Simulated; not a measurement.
**Ca2CdAs2 (database structure): how the settings move a single-point run**

Question: which choices in the input matter for Ca2CdAs2 (database structure)?

Computed with an electronic-structure code (reference: DFT PBE, plane waves, PAW, scalar-relativistic, no spin polarisation, unless a step's input says otherwise).

### Step 1. The starting structure

The structure is orthorhombic, space group Cmc2_1 (No. 36). The conventional cell has a = 4.297 Å, b = 16.432 Å, c = 7.110 Å, α = 90.00°, β = 90.00°, γ = 90.00°. Ca (site symmetry m) is surrounded by 5 As at 2.96 to 3.12 Å. Ca (site symmetry m) is surrounded by 5 As at 2.93 to 3.06 Å and 4 Cd at 3.26 to 3.40 Å. Around Cd (site symmetry m) lie 4 As at 2.64 to 2.82 Å. As (site symmetry m) has 2 Cd at 2.74 to 2.82 Å and 6 Ca at 3.01 to 3.12 Å as nearest neighbours. Around As (site symmetry m) lie 2 Cd at 2.64 Å and 4 Ca at 2.93 to 3.10 Å.

As a file:

```
Ca Cd As
1.0
     4.29694    0.00000    0.00000
     2.14847   -8.21614    0.00000
     0.00000    0.00000   -7.10977
Ca Cd As
4 2 4
Cartesian
  2.1485 -3.2825 -3.0849
  4.2969 -4.9336 -6.6398
  2.1485 -0.5237 -5.4814
  4.2969 -7.6924 -1.9265
  2.1485 -6.5864 -4.3168
  4.2969 -1.6298 -0.7619
  2.1485 -7.1633 -6.9927
  4.2969 -1.0528 -3.4378
  2.1485 -2.9573 -7.1097
  4.2969 -5.2588 -3.5548
```

### Step 2. Baseline

input.yaml

```yaml
crystal:
  lattice:
    - [4.296944, 0.0, 0.0]
    - [2.148472, -8.21614, 0.0]
    - [0.0, 0.0, -7.109774]
  atoms:
    - { symbol: Ca, position: [0.30024, 0.39952, 0.4339] }
    - { symbol: Ca, position: [0.69976, 0.60048, 0.9339] }
    - { symbol: Ca, position: [0.46813, 0.06374, 0.77097] }
    - { symbol: Ca, position: [0.53187, 0.93626, 0.27097] }
    - { symbol: Cd, position: [0.09918, 0.80164, 0.60716] }
    - { symbol: Cd, position: [0.90082, 0.19836, 0.10716] }
    - { symbol: As, position: [0.06407, 0.87186, 0.98353] }
    - { symbol: As, position: [0.93593, 0.12814, 0.48353] }
    - { symbol: As, position: [0.32003, 0.35994, 0.99999] }
    - { symbol: As, position: [0.67997, 0.64006, 0.49999] }
  symmetry: { tolerance: 0.0003 }
kpoints:
  mp_grid: { grid: [4, 4, 3], shift: [0, 0, 0] }
magnetization:
  spin_polarized: false
scf:
  occupations: { method: fermi_dirac }
hamiltonian:
  pseudopotentials: { kind: paw }
  xc: pbe
basis:
  ecutwfc: 420
output:
  forces: true
  stress: true
  eigenvalues: true
  write_density: true
  write_potential: true
  elf: true
  volumetric_format: npy
```

Command:

```sh
dft run input.yaml --threads 1 --pin off --max-ram 2560MiB --backend cpu --events-out ev --progress --plain --runs-dir out
```

The log of the run, shortened:

```text
Warning: RAYON_NUM_THREADS=1 ignored (pool sized by the plan → 1); use --threads N
[...]
Pseudopotentials: kind: paw
Pseudopotential: Ca, paw, valence charge 10, recommended cutoff 420 eV (normal), Ca.paw
Pseudopotential: Cd, paw, valence charge 20, recommended cutoff 420 eV (normal), Cd.paw
Pseudopotential: As, paw, valence charge 15, recommended cutoff 420 eV (normal), As.paw
Functional definition: PBE
[...]
Crystal: 10 atoms, lattice volume = 251.006 Å³
Basis set: ecut = 420 eV, 4899 PW (Γ), exchange–correlation on 60×120×96 points (8 copies of the dense FFT grid, shifted against one another)
Bands: 84, of which v1, the nominal top of the filled ones, is band 70 counted from 1 (69 counted from 0)
Symmetry: 4 space group operations
Space group: Cmc21 (ITA 36), of the structure as read, at distance tolerance 1.9e-3 Å
k-points: 14 of 48 (time reversal used)
[...]
SCF iter   1: F=—  HF=-43210.219223 eV  |F-HF|=—  |Δ(HF+E_count)|=         —  Δρ=1.08e-3  dr2=3.61e-3  ethr=1.77e-3  ⟨swp⟩=10.6  Hψ=5160  notcnv=0
[...]
SCF iter   8: F=-43210.221270 eV  HF=-43210.221270 eV  |F-HF|=4.06e-8  |Δ(HF+E_count)|=   7.97e-8  Δρ=2.86e-6  dr2=6.00e-8  ethr=7.14e-11  ⟨swp⟩=10.3  Hψ=7593  notcnv=0
[...]
SCF converged after 8 iterations
Free energy (F): -43210.221270 eV
[...]
E sigma→0 (E₀):  -43210.220681 eV
Entropy (-TS):   -0.001180 eV (-0.118 meV/atom)
Fermi energy:    9.504720 eV
[...]
--- Forces (eV/Å), atoms counted from 1 ---
  atom   1  Ca     0.00000000    -0.01494804     0.04595699
  atom   2  Ca     0.00000000     0.01494804     0.04595699
  atom   3  Ca    -0.00000000    -0.00127671    -0.01910160
  atom   4  Ca    -0.00000000     0.00127671    -0.01910160
  atom   5  Cd     0.00000000    -0.05600304    -0.02435299
  atom   6  Cd    -0.00000000     0.05600304    -0.02435299
  atom   7  As    -0.00000000     0.08693550    -0.09572586
  atom   8  As    -0.00000000    -0.08693550    -0.09572586
[...]
--- Stress (GPa, compression-positive) ---
        2.000339      -0.000000       0.000000
       -0.000000       1.407974      -0.000000
        0.000000      -0.000000       1.356182
  P = ⅓ Tr σ = 1.5882 GPa (15.882 kbar)
--- Band table (eV; the first three rows and the last of 14) ---
[...]
```

It took 20 s on 1 thread of Intel Xeon 6975P-C (Granite Rapids), shared host; peak memory 0.62 GiB.

### Step 3. The same system, input altered

Changes to input.yaml since step 2:

```diff
@@ -23,2 +23,3 @@
   occupations: { method: fermi_dirac }
+  eigensolver: { kind: davidson }
 hamiltonian:
@@ -28,2 +29,3 @@
   ecutwfc: 420
+  precision: f64
 output:
@@ -32,5 +34,2 @@
   eigenvalues: true
-  write_density: true
-  write_potential: true
-  elf: true
-  volumetric_format: npy
+total_charge: 1
```

Command:

```sh
dft run input.yaml --threads 1 --pin off --max-ram 2560MiB --backend cpu --events-out ev --progress --plain --runs-dir out
```

The log of the run, shortened:

```text
Warning: RAYON_NUM_THREADS=1 ignored (pool sized by the plan → 1); use --threads N
[...]
[... 5 set-up lines as earlier in the session ...]
[...]
Crystal: 10 atoms, lattice volume = 251.006 Å³
Basis set: ecut = 420 eV, 4899 PW (Γ), exchange–correlation on 60×120×96 points (8 copies of the dense FFT grid, shifted against one another)
Bands: 84, of which v1, the nominal top of the filled ones, is band 70 counted from 1 (69 counted from 0)
[... 2 set-up lines as earlier in the session ...]
k-points: 14 of 48 (time reversal used)
[...]
SCF converged after 8 iterations
Free energy (F): -43218.944794 eV
[...]
E sigma→0 (E₀):  -43218.881028 eV
Entropy (-TS):   -0.127532 eV (-12.753 meV/atom)
Fermi energy:    8.496935 eV
[...]
--- Forces (eV/Å), atoms counted from 1 ---
  atom   1  Ca    -0.00000000     0.00478544    -0.00988447
  atom   2  Ca    -0.00000000    -0.00478544    -0.00988447
  atom   3  Ca     0.00000000     0.06412512     0.01652725
  atom   4  Ca    -0.00000000    -0.06412512     0.01652725
  atom   5  Cd     0.00000000    -0.04162179    -0.00279072
  atom   6  Cd    -0.00000000     0.04162179    -0.00279072
  atom   7  As    -0.00000000     0.04371424    -0.02587980
  atom   8  As    -0.00000000    -0.04371424    -0.02587980
[...]
--- Stress (GPa, compression-positive) ---
        3.845812      -0.000000       0.000000
       -0.000000       3.653927      -0.000000
        0.000000      -0.000000       3.695553
  P = ⅓ Tr σ = 3.7318 GPa (37.318 kbar)
--- Band table (eV; the first three rows and the last of 14) ---
[...]
```

Run time: 39 s. Hardware: 1 thread of Intel Xeon 6975P-C (Granite Rapids), shared host; peak memory 0.6 GiB.

### Step 4. Checking the result

The run converged and reported no error. That alone doesn't make the input a sound one.

Look at the input: total_charge is 1. With this charge the calculation describes a differently charged system.

To undo it: delete total_charge (the default then holds).

After a change of charge the difference of the totals has no physical meaning; the pressure goes from 1.6 to 3.7 GPa, the Fermi level moves into a band, so no gap parts filled from empty levels (it was 0.91 eV) and the largest force goes from 0.25 to 0.07 eV/Å. A charged periodic cell is neutralised by a uniform background, so its energy and pressure also depend on the cell's size.

### Step 5. A run with other settings

Changes to input.yaml since step 2:

```diff
@@ -25,3 +25,3 @@
   pseudopotentials: { kind: paw }
-  xc: pbe
+  xc: rpbe
 basis:
@@ -36 +36,2 @@
   volumetric_format: npy
+total_charge: 1
```

Command:

```sh
dft run input.yaml --threads 1 --pin off --max-ram 2560MiB --backend cpu --events-out ev --progress --plain --runs-dir out
```

The log of the run, shortened:

```text
Warning: RAYON_NUM_THREADS=1 ignored (pool sized by the plan → 1); use --threads N
[...]
[... 4 set-up lines as earlier in the session ...]
Functional definition: RPBE
[...]
Crystal: 10 atoms, lattice volume = 251.006 Å³
Basis set: ecut = 420 eV, 4899 PW (Γ), exchange–correlation on 60×120×96 points (8 copies of the dense FFT grid, shifted against one another)
Bands: 84, of which v1, the nominal top of the filled ones, is band 70 counted from 1 (69 counted from 0)
[... 2 set-up lines as earlier in the session ...]
k-points: 14 of 48 (time reversal used)
[...]
SCF converged after 8 iterations
Free energy (F): -43275.987310 eV
[...]
E sigma→0 (E₀):  -43275.923216 eV
Entropy (-TS):   -0.128189 eV (-12.819 meV/atom)
Fermi energy:    8.621077 eV
[...]
--- Forces (eV/Å), atoms counted from 1 ---
  atom   1  Ca    -0.00000000     0.00646916    -0.02339434
  atom   2  Ca    -0.00000000    -0.00646916    -0.02339434
  atom   3  Ca    -0.00000000     0.05411546     0.02091004
  atom   4  Ca    -0.00000000    -0.05411546     0.02091004
  atom   5  Cd     0.00000000    -0.02542222     0.00516664
  atom   6  Cd    -0.00000000     0.02542222     0.00516664
  atom   7  As    -0.00000000     0.08168148    -0.05994550
  atom   8  As    -0.00000000    -0.08168148    -0.05994550
[...]
--- Stress (GPa, compression-positive) ---
        5.934424      -0.000000       0.000000
       -0.000000       5.625204      -0.000000
        0.000000      -0.000000       5.520563
  P = ⅓ Tr σ = 5.6934 GPa (56.934 kbar)
--- Band table (eV; the first three rows and the last of 14) ---
[...]
```

It took 20 s on 1 thread of Intel Xeon 6975P-C (Granite Rapids), shared host; peak memory 0.63 GiB.

### Step 6. A look at that input

This run ends as converged. Convergence says nothing about whether the input makes sense.

The suspect setting: total_charge is 1. The net charge is not the one intended, so the run treats another number of electrons.

The way back: delete total_charge (the default then holds).

A change of functional and charge puts the total energy on another scale; the pressure goes from 1.6 to 5.7 GPa, the Fermi level moves into a band, so no gap parts filled from empty levels (it was 0.91 eV) and the largest force goes from 0.25 to 0.10 eV/Å.

### Step 7. Variant: xc revpbe, accuracy medium

Changes to input.yaml since step 2:

```diff
@@ -25,3 +25,3 @@
   pseudopotentials: { kind: paw }
-  xc: pbe
+  xc: revpbe
 basis:
@@ -36 +36,2 @@
   volumetric_format: npy
+accuracy: medium
```

Command:

```sh
dft run input.yaml --threads 1 --pin off --max-ram 2560MiB --backend cpu --events-out ev --progress --plain --runs-dir out
```

The log of the run, shortened:

```text
Warning: RAYON_NUM_THREADS=1 ignored (pool sized by the plan → 1); use --threads N
[...]
[... 4 set-up lines as earlier in the session ...]
Functional definition: revPBE
[...]
Crystal: 10 atoms, lattice volume = 251.006 Å³
Basis set: ecut = 420 eV, 4899 PW (Γ), exchange–correlation on 60×120×96 points (8 copies of the dense FFT grid, shifted against one another)
Bands: 84, of which v1, the nominal top of the filled ones, is band 70 counted from 1 (69 counted from 0)
[... 2 set-up lines as earlier in the session ...]
k-points: 14 of 48 (time reversal used)
[...]
SCF converged after 7 iterations
Free energy (F): -43250.837999 eV
[...]
E sigma→0 (E₀):  -43250.837540 eV
Entropy (-TS):   -0.000917 eV (-0.092 meV/atom)
Fermi energy:    9.622415 eV
[...]
--- Forces (eV/Å), atoms counted from 1 ---
  atom   1  Ca     0.00000000    -0.01543944     0.03531745
  atom   2  Ca     0.00000000     0.01543944     0.03531745
  atom   3  Ca    -0.00000000    -0.00786614    -0.01609622
  atom   4  Ca    -0.00000000     0.00786614    -0.01609622
  atom   5  Cd     0.00000000    -0.04380937    -0.01877744
  atom   6  Cd    -0.00000000     0.04380937    -0.01877744
  atom   7  As    -0.00000000     0.11387641    -0.11975606
  atom   8  As    -0.00000000    -0.11387641    -0.11975606
[...]
--- Stress (GPa, compression-positive) ---
        3.540206      -0.000000       0.000000
       -0.000000       2.868860      -0.000000
        0.000000      -0.000000       2.716131
  P = ⅓ Tr σ = 3.0417 GPa (30.417 kbar)
--- Band table (eV; the first three rows and the last of 14) ---
[...]
```

Run time: 22 s. Hardware: 1 thread of Intel Xeon 6975P-C (Granite Rapids), shared host; peak memory 0.62 GiB.

After a change of functional the difference of the totals has no physical meaning; the pressure goes from 1.6 to 3.0 GPa, the gap on the mesh goes from 0.91 to 0.98 eV and the largest force goes from 0.25 to 0.29 eV/Å. At this fixed cell a higher pressure means that this functional prefers a larger volume than the reference.

### Step 8. Changing settings: occupations.method gaussian, occupations.width 0.005, preconditioner resta

Changes to input.yaml since step 2:

```diff
@@ -22,3 +22,4 @@
 scf:
-  occupations: { method: fermi_dirac }
+  occupations: { method: gaussian, width: 0.005 }
+  mixing: { preconditioner: resta }
 hamiltonian:
```

Command:

```sh
dft run input.yaml --threads 1 --pin off --max-ram 2560MiB --backend cpu --events-out ev --progress --plain --runs-dir out
```

The log of the run, shortened:

```text
Warning: RAYON_NUM_THREADS=1 ignored (pool sized by the plan → 1); use --threads N
[...]
[... 5 set-up lines as earlier in the session ...]
[...]
Crystal: 10 atoms, lattice volume = 251.006 Å³
Basis set: ecut = 420 eV, 4899 PW (Γ), exchange–correlation on 60×120×96 points (8 copies of the dense FFT grid, shifted against one another)
Bands: 84, of which v1, the nominal top of the filled ones, is band 70 counted from 1 (69 counted from 0)
[... 2 set-up lines as earlier in the session ...]
k-points: 14 of 48 (time reversal used)
[...]
SCF iter   7: F=-43210.221093 eV  HF=-43210.221093 eV  |F-HF|=5.20e-8  |Δ(HF+E_count)|=   2.35e-7  Δρ=5.48e-6  dr2=7.84e-8  ethr=7.14e-11  ⟨swp⟩=13.6  Hψ=8748  notcnv=0
[...]
SCF converged after 7 iterations
Free energy (F): -43210.221093 eV
[...]
E sigma→0 (E₀):  -43210.221093 eV
Fermi energy:    9.474703 eV
[...]
--- Forces (eV/Å), atoms counted from 1 ---
  atom   1  Ca     0.00000000    -0.01497044     0.04607071
  atom   2  Ca     0.00000000     0.01497044     0.04607071
  atom   3  Ca     0.00000000    -0.00130059    -0.01923243
  atom   4  Ca    -0.00000000     0.00130059    -0.01923243
  atom   5  Cd     0.00000000    -0.05596655    -0.02440352
  atom   6  Cd    -0.00000000     0.05596655    -0.02440352
  atom   7  As    -0.00000000     0.08690883    -0.09567511
  atom   8  As    -0.00000000    -0.08690883    -0.09567511
[...]
--- Stress (GPa, compression-positive) ---
        1.999594      -0.000000       0.000000
       -0.000000       1.406438      -0.000000
        0.000000      -0.000000       1.355126
  P = ⅓ Tr σ = 1.5871 GPa (15.871 kbar)
--- Band table (eV; the first three rows and the last of 14) ---
[...]
```

Run time: 20 s. Hardware: 1 thread of Intel Xeon 6975P-C (Granite Rapids), shared host; peak memory 0.58 GiB.

Changing the smearing and mixing leaves the energy as it was (0.0 meV/atom). Cost: 7 SCF cycles against 8.

### Step 9. All runs together

```
                                                                          run     ending       energy change  pressure (GPa)  gap (eV)  force (eV/Å)  cycles  time
                                                                    reference  converged                   0             1.6      0.91          0.25       8  20 s
            1: eigensolver.kind davidson, basis.precision f64, total_charge 1  converged      not comparable             3.7      0.00          0.07       8  39 s
                                                   2: xc rpbe, total_charge 1  converged      not comparable             5.7      0.00          0.10       8  20 s
                                                3: xc revpbe, accuracy medium  converged      not comparable             3.0      0.98          0.29       7  22 s
4: occupations.method gaussian, occupations.width 0.005, preconditioner resta  converged  0.0 meV/atom (σ→0)             1.6      0.91          0.25       7  20 s
```

Times don't compare one to one where runs were asked for different outputs or read a saved state (see the inputs); cycles may leave out searches for a lower state.

Residual by cycle in the longest SCF loop of each run; runs are numbered as in the table. The quantity is the density residual dr2, in eV.

```
cycle  reference    run 1    run 2    run 3    run 4
    1    0.00361     2.22      2.3  0.00693  0.00398
    2    0.00272     1.37     1.44  0.00213  0.00243
    3     2.4e-4   0.0213   0.0217   4.0e-4   8.3e-4
    4     4.6e-5  0.00131  0.00115   5.3e-5   1.5e-4
    5     3.5e-5   8.1e-5   8.6e-5   1.0e-5   7.6e-6
    6     4.3e-6   9.7e-6   1.2e-5   5.7e-7   6.1e-7
    7     4.8e-7   6.5e-7   4.3e-7   5.0e-8   7.8e-8
    8     6.0e-8   3.8e-8   3.9e-8        -        -
```

«occupations.method gaussian, occupations.width 0.005, preconditioner resta» leaves the energy as it was.

The gaps are Kohn-Sham values of a semilocal functional, not quasiparticle or optical gaps. Such gaps usually fall short of the measured ones.
